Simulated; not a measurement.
# Hf$_{2}$S: pressure against volume

Hf$_{2}$S, P6_3/mmc, a = 3.388 Å, c = 11.805 Å. The structure is a Materials Project entry; whether it is the stable form wasn't checked. The program: PBE, PAW, 420 eV, Γ-centred 12×12×4 mesh on 6 atoms, Gaussian smearing 0.10 eV; no spin polarisation. Shape and atoms are relaxed at each volume; pressure is positive in compression.

```
V (Å³/atom) P (GPa)
     17.213    21.23
     17.800    14.70
     18.387     9.06
     18.974     4.18
     19.560    -0.03
     20.147    -3.65
     20.734        ?
     21.517   -10.20
```

**Question.** Take V0 = 19.560 Å³/atom, count pressures from its P0 = -0.03 GPa, fit the third-order Birch–Murnaghan form to the other rows, and predict the missing pressure.

**Answer.** With the Eulerian strain f = ½[(V0/V)^(2/3) − 1] and y = (P − P0)/[3f(1 + 2f)^(5/2)], the form is the line y = B0 + 1.5 B0 (B0′ − 4) f. Rows (f, y): 0.04448, 128.8; 0.03244, 129.3; 0.02105, 129.8; 0.01024, 130.3; -0.00976, 129.9; -0.03080, 129.0. Means f = 0.01127, y = 129.52; Σ(Δf)² = 0.003860, ΣΔfΔy = -0.01275; the slope is their ratio. y = 129.6 − 3.303 f GPa, so B0 = 129.6 GPa and B0′ = 4 + 2 × (-3.303)/(3 × 129.6) = 3.98. At V = 20.734, f = -0.01906, y = 129.66 and P = -6.76 GPa. The run gave -6.75 GPa, so the fit is 0.01 GPa too low, within the rms miss on the fitted rows (0.05 GPa).

Spin–orbit coupling is left out, which can shift energies with elements as heavy as these.

Wall-clock times with 6 atoms in the input, where recorded: PBE fixed-volume relaxation (7 runs), 86 s to 2.2 min each on one thread of Intel Xeon Platinum 8259CL (Skylake/Cascade Lake); PBE cell relaxation, 4.1 min on one thread of Intel Xeon Platinum 8175M (Skylake/Cascade Lake). This isn't a like-for-like benchmark. The hosts were shared, and the program was a development build.
